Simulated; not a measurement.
HCl (Cmc2_1): the band gap by level of theory

All numbers come from a PAW code. Calculated for a static, non-magnetic cell.

A 4-atom cell of HCl started from a crystallographic database with hydrogen sites as listed, relaxed with r2SCAN+rVV10. Space group Cmc2_1 (No. 36), orthorhombic; a = 5.746 Å, b = 4.899 Å, c = 5.120 Å in the conventional setting, 18.01 Å³ an atom. H is surrounded by 1 Cl at 1.31 Å; Cl is surrounded by 1 H at 1.31 Å.

```yaml
crystal:
  lattice:
    - [2.87276, -2.44939, 0.00000]
    - [2.87276, 2.44939, 0.00000]
    - [0.00000, 0.00000, 5.12025]
  atoms:
    - { symbol: H, position: [0.93681, 0.06319, 0.17664] }
    - { symbol: H, position: [0.06319, 0.93681, 0.67664] }
    - { symbol: Cl, position: [0.75153, 0.24847, 0.99336] }
    - { symbol: Cl, position: [0.24847, 0.75153, 0.49336] }
```

Band edges at fixed r2SCAN+rVV10 geometry:

| level | k mesh | gap (eV) | kind | edges | least direct gap (eV) | rough cost |
| --- | --- | --- | --- | --- | --- | --- |
| LDA | 8×8×6 | 5.34 | direct | Γ | 5.34 | 11 core-seconds |
| PBE | 8×8×6 | 5.79 | direct | Γ | 5.79 | 15 core-seconds |
| r2SCAN | 8×8×6 | 6.44 | direct | Γ | 6.44 | 28 core-seconds |
| HSE06 | 6×6×4 | 7.27 | direct | Γ | 7.27 | 2.7 core-minutes |
| DDH-PBE0 | 6×6×4 | 9.42 | direct | Γ | 9.42 | 3 core-minutes |
| PBE0 | 6×6×4 | 8.02 | direct | Γ | 8.02 | 2.7 core-minutes |
| r2SCAN0 | 6×6×4 | 8.37 | direct | Γ | 8.37 | 4 core-minutes |
| Hartree-Fock | 6×6×4 | 14.70 | direct | Γ | 14.70 | 3 core-minutes |
| G0W0@PBE (215 empty bands, 120 eV, 4×4×4) | 4×4×4 | 8.76 | – | Γ (mesh) | – | 4 core-minutes |
| G0W0@PBE (533 empty bands, 220 eV, 4×4×4) | 4×4×4 | 8.88 | – | Γ (mesh) | – | 40 core-minutes |

PBE: smearing of 0.02 eV; the others have fixed occupations.
Wave cutoffs: 420 eV, 500 eV (r2SCAN, r2SCAN0).
The G0W0 gap is PBE's gap over the path plus the quasiparticle shift read on the mesh. No extrapolation in bands, cutoff or mesh was made for G0W0.
Costs come from shared machines and give only the order; PBE's includes the band path. The runs had 2 threads of Arm Neoverse V1 (shared host).

The HSE06 gap is direct at Γ: 7.27 eV.

r2SCAN covers 44 % of the step from PBE to HSE06, while HSE06 needs about 6 times r2SCAN's cost (on a coarser mesh). Among these functionals the gap stays direct.

r2SCAN (ground state on 6×6×4): The electronic dielectric tensor ε∞ is 2.16, 2.47 and 2.59 along x, y and z. Born charges, averaged over directions: H +0.55, Cl -0.55 e. PBE (ground state on 6×6×4): The electronic dielectric tensor ε∞ is 2.20, 2.54 and 2.68 along x, y and z. Born charges, averaged over directions: H +0.54, Cl -0.54 e.

The meshes of the hybrids are coarse, so their gaps aren't converged to the digits shown.
